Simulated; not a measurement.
SiF4 on a (001) slab of MoSe2 (R3m (No. 160)), 3 planes, outer planes Se (top) and Se (bottom), 1 a cell of 37.3 Å², relaxed and still whole (its atoms last):

```yaml
crystal:
  lattice:
    - [6.56537, 0.00000, 0.00000]
    - [-3.28269, 5.68578, 0.00000]
    - [0.00000, 0.00000, 23.88079]
  atoms:
    - { symbol: Se, position: [0.66667, 0.33333, 0.33500] }
    - { symbol: Se, position: [0.66667, 0.83333, 0.33500] }
    - { symbol: Se, position: [0.16667, 0.33333, 0.33500] }
    - { symbol: Se, position: [0.16667, 0.83333, 0.33500] }
    - { symbol: Mo, position: [0.50000, 0.49999, 0.40516] }
    - { symbol: Mo, position: [0.50052, 0.00031, 0.40513] }
    - { symbol: Mo, position: [0.99980, 0.49950, 0.40513] }
    - { symbol: Mo, position: [0.99971, 0.00023, 0.40513] }
    - { symbol: Se, position: [0.66679, 0.33349, 0.47539] }
    - { symbol: Se, position: [0.66657, 0.83331, 0.47539] }
    - { symbol: Se, position: [0.16669, 0.33322, 0.47539] }
    - { symbol: Se, position: [0.16667, 0.83336, 0.47476] }
    - { symbol: Si, position: [0.16867, 0.83801, 0.62673] }
    - { symbol: F, position: [0.17003, 0.84064, 0.69280] }
    - { symbol: F, position: [0.07222, 0.57760, 0.60589] }
    - { symbol: F, position: [0.42825, 0.00080, 0.60514] }
    - { symbol: F, position: [0.00441, 0.93332, 0.60538] }
```

Computed with DFT PBE+D3(BJ), scalar-relativistic, plane waves, PAW. Cutoff 420 eV; k points 3×3×1 on the computed 17-atom cell (Γ-centred); Gaussian smearing, width 0.05 eV; no spin polarisation. The cell repeats along c with a dipole correction in the vacuum.

It binds with 0.28 eV a molecule against the clean slab and the free molecule (no zero-point or thermal terms); its shortest contact is F–Se 3.46 Å. Take first-order desorption with no barrier to adsorption, no reaction on the face and an assumed prefactor of 10^13 s⁻¹.

Task: How long does a molecule stay at 300 K?

Result: τ = ν⁻¹·exp(E/k_BT) with k_BT = 0.0259 eV: E/k_BT = 10.8, so τ ≈ 5×10^-9 s. At about one hit a site a second (10⁻⁶ mbar) the coverage is near τ × 1 s⁻¹, so a layer needs roughly 2×10^2 mbar.

Task: Where does its peak lie in a desorption experiment heated at 2 K/s?

Result: The peak obeys E/(k_B·T_p²) = (ν/β)·exp(−E/k_BT_p). Solving gives T_p ≈ 107 K (E/k_BT_p = 30.5). An error of 0.1 eV in E moves it by about 38 K, and larger molecules have larger prefactors, which lowers it.

Task: Is this physisorption or chemisorption?

Result: The tightest contact, Si–Se 3.63 Å, is 1.57 times the sum of covalent radii, and deformation and lateral interaction add up to -0.01 eV; under 0.01 e cross the plane between them. This is physisorption.

The reference crystal is a form of MoSe2, which isn't its usual structure.

Wall-clock times, where recorded: PBE+D3(BJ) single point (3 runs, 5 to 17 atoms), 2.9 to 26 s each on 4 threads; PBE+D3(BJ) cell relaxation (3 atoms), 42 s on one thread; PBE+D3(BJ) relaxation (4 runs, 5 to 17 atoms), 35 s to 8.3 min each on 1 to 4 threads. They ran on Arm Neoverse V1 or Arm Neoverse V2 (where recorded). Launch command of the longest: `dft run input.yaml --threads 4 --pin off --max-ram 10240MiB --backend cpu --events-out ev --progress --plain --runs-dir out`. Each time covers all that its run computed. Some hosts were shared, so the times are rough. The program was a development build.
